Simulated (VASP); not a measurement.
# Si2N2O (Sinoite) (Cmc2_1) in VASP: a series of runs, part 2 of 3

VASP 6.6.1.

## (3) Dielectric tensor, PBEsol

INCAR

```
ALGO     = Normal         # electronic algorithm
EDIFF    = 1E-8           # SCF threshold, eV
ENCUT    = 400            # plane-wave cutoff, eV
GGA      = PS             # functional
ISIF     = 2              # what is computed and relaxed
ISMEAR   = 0              # smearing method
LASPH    = T              # aspherical terms in the spheres
LCHARG   = F              # write CHGCAR
LEPSILON = T              # dielectric tensor by DFPT
LREAL    = F              # projectors in reciprocal space
LWAVE    = F              # write WAVECAR
NELM     = 100            # most SCF steps
PREC     = Accurate       # precision mode
SIGMA    = 0.01           # smearing width, eV
```

KPOINTS

```
k-points
0
Gamma
  6 6 5
```

POSCAR

```
Si2N2O
1.0
    4.4345000000     -2.7465000000      0.0000000000
    4.4345000000      2.7465000000      0.0000000000
    0.0000000000      0.0000000000      4.8490000000
Si O N
4 2 4
Direct
    0.0278000000      0.3338000000      0.2310000000
    0.9722000000      0.6662000000      0.7310000000
    0.6662000000      0.9722000000      0.2310000000
    0.3338000000      0.0278000000      0.7310000000
    0.7875000000      0.2125000000      0.2700000000
    0.2125000000      0.7875000000      0.7700000000
    0.0913000000      0.3441000000      0.8760000000
    0.9087000000      0.6559000000      0.3760000000
    0.6559000000      0.9087000000      0.8760000000
    0.3441000000      0.0913000000      0.3760000000
```

Potentials or basis: VASP PAW PBE potentials, release 64 (Si, O, N).

Started as:

```bash
> cat potpaw_PBE.64/Si/POTCAR potpaw_PBE.64/O/POTCAR potpaw_PBE.64/N/POTCAR > POTCAR
> mpirun -np 1 vasp_std > vasp.out
```

OUTCAR:

```text
EDIFF = 1E-8
   ENCUT = 400
   GGA = PS
   ISIF = 2
   ISMEAR = 0
   LASPH = T
   LEPSILON = T
   LREAL = F
   NELM = 100
   PREC = Accurate

 Found     39 irreducible k-points:

 Following reciprocal coordinates:
            Coordinates               Weight
  0.000000  0.000000  0.000000      1.000000
  0.166667  0.000000  0.000000      4.000000
  0.333333 -0.000000  0.000000      4.000000
  0.500000  0.000000  0.000000      2.000000
  0.166667  0.166667  0.000000      2.000000
  0.333333  0.166667  0.000000      4.000000
   k-points           NKPTS =     39   k-points in BZ     NKDIM =     39   number of bands    NBANDS=     30
   number of dos      NEDOS =    301   number of ions     NIONS =     10
   total plane-waves  NPLWV =  41472
   dimension x,y,z NGX =    36 NGY =   36 NGZ =   32
   dimension x,y,z NGXF=    72 NGYF=   72 NGZF=   64
   ions per type =               4   2   4
   NGX,Y,Z   is equivalent  to a cutoff of  11.47, 11.47, 10.97 a.u.
   NGXF,Y,Z  is equivalent  to a cutoff of  22.95, 22.95, 21.94 a.u.
 SYSTEM =  unknown system
   PREC   = accura    normal or accurate (medium, high low for compatibility)
   ISTART =      0    job   : 0-new  1-cont  2-samecut
   ICHARG =      2    charge: 1-file 2-atom 10-const
   ISPIN  =      1    spin polarized calculation?
   LNONCOLLINEAR =      F non collinear calculations
   LSORBIT =      F    spin-orbit coupling
   LASPH  =      T    aspherical Exc in radial PAW
   ENCUT  =  400.0 eV  29.40 Ry    5.42 a.u.   8.51  8.51  7.91*2*pi/ulx,y,z
   NELM   =    100;   NELMIN=  2; NELMDL= -5     # of ELM steps
   EDIFF  = 0.1E-07   stopping-criterion for ELM
   LREAL  =      F    real-space projection
   EDIFFG = 0.1E-06   stopping-criterion for IOM
   NSW    =      0    number of steps for IOM
   IBRION =     -1    ionic relax: 0-MD 1-quasi-New 2-CG
   NFREE  =      0    steps in history (QN), initial steepest desc. (CG)
   ISIF   =      2    stress and relaxation
   ISYM   =      2    0-nonsym 1-usesym 2-fastsym
   POTIM  = 0.5000    time-step for ionic-motion
   TEBEG  =    0.0;   TEEND  =   0.0 temperature during run
   PSTRESS=    0.0 pullay stress
   NELECT =      48.0000    total number of electrons
   NUPDOWN=      -1.0000    fix difference up-down
   EMIN   =  10.00;   EMAX   =-10.00  energy-range for DOS
   EFERMI =   0.00;   METHOD = LEGACY
   ISMEAR =     0;   SIGMA  =   0.01  broadening in eV -4-tet -1-fermi 0-gaus
   EFERMI_NEDOS =   21; number of points for ismear=-14 and -15
   IALGO  =     38    algorithm
   IMIX   =      4    mixing-type and parameters
     AMIX     =   0.40;   BMIX     =  1.00
     AMIX_MAG =   1.60;   BMIX_MAG =  1.00
  volume/ion in A,a.u.               =      11.81        79.71
  Fermi-wavevector in a.u.,A,eV,Ry     =   1.212606  2.291493 20.006192  1.470414
  Thomas-Fermi vector in A             =   2.348085
   LORBIT       =      0    0 simple, 1 ext, 2 COOP (PROOUT), +10 PAW based schemes
   GGA     = PS    functional components
   LHFCALC =     F    Hartree Fock is set to
   AEXX    =    0.0000 exact exchange contribution
   IVDW    =     0    specifies the selected vdW correction
   LEPSILON=     T    determine dielectric tensor
   LRPA    =     F    only Hartree local field effects (RPA)
 non-spin polarized calculation
 Gauss-broadening in eV      SIGMA  =   0.01
  energy-cutoff  :      400.00
  volume of cell :      118.12
 maximum number of plane-waves:      2167
 NGX is ok and might be reduce to    36
   NGX = 17   NGY = 17   NGZ = 15

--------------------------------------- Ionic step        1  -------------------------------------------

 number of electron      47.9999999 magnetization

 E-fermi :   4.0665     XC(G=0): -10.0095
[... 228 lines left out ...]
      1.60352     -0.84043      3.54462        -1.706974      0.754838     -1.254239
      4.43450     -1.57924      1.30923         0.000000     -0.111008      0.136678
      4.43450      1.57924      3.73373         0.000000      0.111008      0.136678
      1.93078      0.69432      4.24772        -0.540089     -0.745877      1.185900
      6.93822     -0.69432      1.82322         0.540089      0.745877      1.185900
      6.93822      0.69432      4.24772         0.540089     -0.745877      1.185900
      1.93078     -0.69432      1.82322        -0.540089      0.745877      1.185900
 -----------------------------------------------------------------------------------
    total drift:                               -0.000001     -0.000000     -0.001864

  FREE ENERGIE OF THE ION-ELECTRON SYSTEM (eV)
  ---------------------------------------------------
  free  energy   TOTEN  =       -84.8463011158 eV

  energy  without entropy=      -84.8463011158  energy(sigma->0) =      -84.84630112

 HEAD OF MICROSCOPIC STATIC DIELECTRIC TENSOR (INDEPENDENT PARTICLE, excluding Hartree and local field effects)
 ------------------------------------------------------
           3.338627     0.000000     0.000000
           0.000000     3.589996     0.000000
           0.000000     0.000000     3.701841
 ------------------------------------------------------

 Free energy of the ion-electron system (eV)
  ---------------------------------------------------
  ---------------------------------------------------
  free energy    TOTEN  =        -0.76512275 eV

  energy without entropy =       -0.76512275

------------------------ aborting loop because EDIFF is reached ----------------------------------------

--------------------------------------- Ionic step        2  -------------------------------------------

------------------------ aborting loop because EDIFF is reached ----------------------------------------

--------------------------------------- Ionic step        3  -------------------------------------------

 Free energy of the ion-electron system (eV)
  ---------------------------------------------------
  ---------------------------------------------------
  free energy    TOTEN  =        -0.90176620 eV

  energy without entropy =       -0.90176620

------------------------ aborting loop because EDIFF is reached ----------------------------------------

 PIEZOELECTRIC TENSOR FIELD DIRECTION 3  (e Angst)
 -----------------------------------------------------------------------------
    -1.03463  0.00000  0.00000           ( -0.08045  0.00000  0.00000)
     0.00000 -3.29684  0.00000           (  0.00000 -0.17838  0.00000)
     0.00000  0.00000  3.80364           (  0.00000  0.00000  0.18121)

 PIEZOELECTRIC TENSOR FIELD DIRECTION 3  (C/m^2)
 -----------------------------------------------------------------------------
    -0.14034  0.00000  0.00000
     0.00000 -0.44720  0.00000
     0.00000  0.00000  0.51594

 MACROSCOPIC STATIC DIELECTRIC TENSOR (including local field effects in DFT)
 ------------------------------------------------------
           3.170873     0.000000     0.000000
           0.000000     3.417239     0.000000
           0.000000     0.000000     3.564987
 ------------------------------------------------------

 PIEZOELECTRIC TENSOR (including local field effects)  for field in x, y, z        (e  Angst)
          XX          YY          ZZ          XY          YZ          ZX
  --------------------------------------------------------------------------------
  x     0.00000     0.00000     0.00000     0.00000     0.00000    -1.16606
  y     0.00000     0.00000     0.00000     0.00000    -3.29468     0.00000
  z    -1.03463    -3.29684     3.80364     0.00000     0.00000     0.00000

 PIEZOELECTRIC TENSOR (including local field effects)  for field in x, y, z        (C/m^2)
          XX          YY          ZZ          XY          YZ          ZX
  --------------------------------------------------------------------------------
  x     0.00000     0.00000     0.00000     0.00000     0.00000    -0.15817
  y     0.00000     0.00000     0.00000     0.00000    -0.44691     0.00000
  z    -0.14034    -0.44720     0.51594     0.00000     0.00000     0.00000

 BORN EFFECTIVE CHARGES (including local field effects) (in |e|, cummulative output)
 ---------------------------------------------------------------------------------
 ion    1
    1     3.28753    -0.02283    -0.01430
    2     0.37108     3.28710     0.03645
    3     0.11482     0.00595     3.37996
 ion    2
    1     3.28753    -0.02283     0.01430
    2     0.37108     3.28710    -0.03645
    3    -0.11482    -0.00595     3.37996
 ion    3
    1     3.28753     0.02283     0.01430
    2    -0.37108     3.28710     0.03645
    3    -0.11482     0.00595     3.37996
 ion    4
    1     3.28753     0.02283    -0.01430
    2    -0.37108     3.28710    -0.03645
    3     0.11482    -0.00595     3.37996
 ion    5
[... 8 lines left out ...]
    1    -1.54911    -0.51540     0.31012
    2    -0.51980    -2.68094    -0.07247
    3     0.22084    -0.10915    -2.75500
 ion    8
    1    -1.54911    -0.51540    -0.31012
    2    -0.51980    -2.68094     0.07247
    3    -0.22084     0.10915    -2.75500
 ion    9
    1    -1.54911     0.51540    -0.31012
    2     0.51980    -2.68094    -0.07247
    3    -0.22084    -0.10915    -2.75500
 ion   10
    1    -1.54911     0.51540     0.31012
    2     0.51980    -2.68094     0.07247
    3     0.22084     0.10915    -2.75500
```

Run time: 7.2 min. Hardware: 1 thread of Intel Xeon 6975P-C (Granite Rapids), shared host; peak memory 0.49 GiB.

The run converged, but some of its settings lie outside the range that counts as converged, so its numbers aren't taken as properties of the crystal.

What came out:

* Band gap on the k mesh: 5.10 eV, direct
* Electronic dielectric tensor (diagonal): 3.17, 3.42, 3.56
* Born charges (mean of the diagonal): Si +3.32; O -1.98; N -2.33 e

Caveat: an odd mesh through Γ misses points on the zone boundary, where band edges often lie.

## (4) Dielectric tensor, PBEsol

Edit INCAR of step 3 so:

```diff
@@ -1,3 +1,3 @@
 ALGO     = Normal         # electronic algorithm
-EDIFF    = 1E-8           # SCF threshold, eV
+EDIFF    = 1E-7           # SCF threshold, eV
 ENCUT    = 400            # plane-wave cutoff, eV
```

KPOINTS is that of step 3.

POSCAR is that of step 3.

Potentials or basis: VASP PAW PBE potentials, release 64 (Si, O, N).

Started as:

```bash
> cat potpaw_PBE.64/Si/POTCAR potpaw_PBE.64/O/POTCAR potpaw_PBE.64/N/POTCAR > POTCAR
> mpirun -np 1 vasp_std > vasp.out
```

OUTCAR:

```text
EDIFF = 1E-7
   ENCUT = 400
   GGA = PS
   ISIF = 2
   ISMEAR = 0
   LASPH = T
   LEPSILON = T
   LREAL = F
   NELM = 100
   PREC = Accurate

 Found     39 irreducible k-points:

 Following reciprocal coordinates:
            Coordinates               Weight
  0.000000  0.000000  0.000000      1.000000
  0.166667  0.000000  0.000000      4.000000
  0.333333 -0.000000  0.000000      4.000000
  0.500000  0.000000  0.000000      2.000000
  0.166667  0.166667  0.000000      2.000000
  0.333333  0.166667  0.000000      4.000000
   k-points           NKPTS =     39   k-points in BZ     NKDIM =     39   number of bands    NBANDS=     30
   number of dos      NEDOS =    301   number of ions     NIONS =     10
   total plane-waves  NPLWV =  41472
   dimension x,y,z NGX =    36 NGY =   36 NGZ =   32
   dimension x,y,z NGXF=    72 NGYF=   72 NGZF=   64
   ions per type =               4   2   4
   NGX,Y,Z   is equivalent  to a cutoff of  11.47, 11.47, 10.97 a.u.
   NGXF,Y,Z  is equivalent  to a cutoff of  22.95, 22.95, 21.94 a.u.
[... 355 lines left out ...]
  z    -1.03460    -3.29684     3.80357     0.00000     0.00000     0.00000

 PIEZOELECTRIC TENSOR (including local field effects)  for field in x, y, z        (C/m^2)
          XX          YY          ZZ          XY          YZ          ZX
  --------------------------------------------------------------------------------
  x     0.00000     0.00000     0.00000     0.00000     0.00000    -0.15818
  y     0.00000     0.00000     0.00000     0.00000    -0.44691     0.00000
  z    -0.14034    -0.44720     0.51594     0.00000     0.00000     0.00000

 BORN EFFECTIVE CHARGES (including local field effects) (in |e|, cummulative output)
 ---------------------------------------------------------------------------------
 ion    1
    1     3.28751    -0.02282    -0.01431
    2     0.37109     3.28710     0.03646
    3     0.11481     0.00593     3.37995
 ion    2
    1     3.28751    -0.02282     0.01431
    2     0.37109     3.28710    -0.03646
    3    -0.11481    -0.00593     3.37995
 ion    3
    1     3.28751     0.02282     0.01431
    2    -0.37109     3.28710     0.03646
    3    -0.11481     0.00593     3.37995
 ion    4
    1     3.28751     0.02282    -0.01431
    2    -0.37109     3.28710    -0.03646
    3     0.11481    -0.00593     3.37995
 ion    5
[... 8 lines left out ...]
    1    -1.54910    -0.51538     0.31014
    2    -0.51980    -2.68094    -0.07247
    3     0.22083    -0.10919    -2.75500
 ion    8
    1    -1.54910    -0.51538    -0.31014
    2    -0.51980    -2.68094     0.07247
    3    -0.22083     0.10919    -2.75500
 ion    9
    1    -1.54910     0.51538    -0.31014
    2     0.51980    -2.68094    -0.07247
    3    -0.22083    -0.10919    -2.75500
 ion   10
    1    -1.54910     0.51538     0.31014
    2     0.51980    -2.68094     0.07247
    3     0.22083     0.10919    -2.75500
```

OSZICAR:

```text
N       E                     dE             d eps       ncg     rms          rms(c)
DAV:   1     0.226143856636E+03    0.22614E+03   -0.21132E+04  2340   0.119E+03
[... 13 lines left out ...]
RMM:   7    -0.901493397211E+00   -0.59779E-03   -0.91419E-06  4205   0.169E-02    0.641E-03
RMM:   8    -0.901729945498E+00   -0.23655E-03   -0.29323E-06  4009   0.848E-03    0.101E-03
RMM:   9    -0.901763865352E+00   -0.33920E-04   -0.12019E-06  4231   0.217E-03    0.354E-04
RMM:  10    -0.901769869807E+00   -0.60045E-05   -0.11388E-06  3966   0.135E-03    0.186E-04
RMM:  11    -0.901768924571E+00    0.94524E-06   -0.12598E-06  3514   0.108E-03    0.316E-05
RMM:  12    -0.901767620144E+00    0.13044E-05   -0.85063E-07  2705   0.916E-04    0.151E-05
RMM:  13    -0.901767570697E+00    0.49447E-07   -0.10923E-06  2759   0.914E-04    0.436E-06
```

stdout:

```text
POSCAR found type information on POSCAR SiO N
 POSCAR found :  3 types and      10 ions
 scaLAPACK will be used
 -----------------------------------------------------------------------------
|                                                                             |
[... 28 lines left out ...]
 dielectric tensor                  component  3 :     0.022    -0.019     3.702
 Linear response to external field, progress :
  Direction:   1
 dielectric tensor                  component  1 :     3.171     0.104     0.000
 Linear response to external field, progress :
  Direction:   2
 dielectric tensor                  component  2 :     0.104     3.417     0.000
 Linear response to external field, progress :
  Direction:   3
 dielectric tensor                  component  3 :     0.022    -0.018     3.565
 Born effective charges drift removed
```

It took 7.6 min on 1 thread of Intel Xeon 6975P-C (Granite Rapids), shared host; peak memory 0.49 GiB.

These settings aren't checked as converged: the numbers below hold their error.

What came out:

```yaml
Band_gap_on_the_k_mesh: 5.10 eV, direct
Electronic_dielectric_tensor_diagonal: 3.17, 3.42, 3.56
Born_charges_mean_of_the_diagonal: Si +3.32; O -1.98; N -2.33 e
```

Caveat: an odd mesh through Γ misses points on the zone boundary, where band edges often lie.

(Part 2 of 3 ends here.)
